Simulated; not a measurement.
ZrPt3, DFT, LDA, PAW with the program's default frozen-core files, scalar-relativistic, run on 1 thread of Intel(R) Xeon(R) Platinum 8488C (Sapphire Rapids) on a shared host.

The cell comes from COD entry 1522858, which wasn't checked; take it as a given geometry. The listed cell was then made from it by scaling, straining or moving an atom.

Command: `dft run input.yaml --threads 1 --pin off --max-ram 4096MiB --backend cpu --events-out ev --progress --plain --runs-dir out`

```yaml
crystal:
  lattice:
    - [3.9632206696, 0.0, 0.0]
    - [0.0, 3.9632206696, 0.0]
    - [0.0, 0.0, 3.9632206696]
  atoms:
    - { symbol: Zr, position: [0.0, 0.0, 0.0] }
    - { symbol: Pt, position: [0.0, 0.5, 0.5] }
    - { symbol: Pt, position: [0.5, 0.0, 0.5] }
    - { symbol: Pt, position: [0.5, 0.5, 0.0] }
kpoints:
  mp_grid: { grid: [9, 9, 9] }
scf:
  occupations: { method: fermi_dirac, width: 0.08 }
hamiltonian:
  xc: lda
  pseudopotentials: { kind: paw }
output:
  forces: true
  stress: true
  eigenvalues: true
  efg: { contact_densities: true }
```

How large is the problem that the program sets up?

35 irreducible k-points, 1213 plane waves at Γ, 40 bands.

Estimate the wall time and the peak memory.

5.8 s of wall time for 6 SCF iterations, with a peak of 0.48 GiB. Times on shared machines scatter by tens of per cent.

And the same cell and mesh by all-electron PAW (datasets made for this crystal), asked for forces, stress, eigenvalues, efg, on the same hardware?

25 s, peak memory 0.78 GiB.
